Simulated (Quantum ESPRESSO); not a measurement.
CsMg3: equation of state with PBE

The system is CsMg3.

```xyz
4
Lattice="3.7526 0.0000 0.0000 0.0000 4.9008 0.0000 0.0000 0.0000 8.4345" Properties=species:S:1:pos:R:3 pbc="T T T"
Cs    1.8763    0.0000    1.1605
Mg    1.8763    2.4504    6.3178
Mg    0.0000    2.4504    3.7886
Mg    0.0000    0.0000    5.6021
```

The cell comes from a database or a generator and needn't be the stable form of this composition.

| Quantity | Value |
| --- | --- |
| Program | Quantum ESPRESSO 7.5 |
| Task | equation of state |
| Functional | PBE |
| Potentials or basis | SSSP 1.3 efficiency PBE |
| Cutoff | 748 eV |
| Density cutoff | 5987 eV |
| k mesh | 7 × 6 × 3 |
| Occupations | fermi-dirac, width 0.05 eV |
| Spin | no spin polarisation |
| Mixing beta | 0.5 |
| Most SCF iterations | 120 |
| SCF threshold | 8e-10 Ry |

```json
{
 "Equilibrium volume": "38.76 Å³/atom",
 "Bulk modulus at fixed shape and positions": "13.4 GPa",
 "Pressure derivative of the bulk modulus": "4.1"
}
```

Energy against volume, from the lowest point:
| volume (Å³/atom) | energy (meV/atom) |
| --- | --- |
| 36.452 | 6.34 |
| 37.228 | 2.69 |
| 38.003 | 0.63 |
| 38.779 | 0.00 |
| 39.555 | 0.66 |
| 40.330 | 2.49 |
| 41.106 | 5.38 |

All runs of the series together: 7 min on 1 thread of Intel(R) Xeon(R) Platinum 8488C (Sapphire Rapids), with other jobs on the host.

Caveat: the cell was scaled at fixed shape and fractional positions, which overstates the stiffness of a crystal with free parameters, most of all of layers and chains. Spin-orbit coupling is left out, which matters for the levels of Cs.
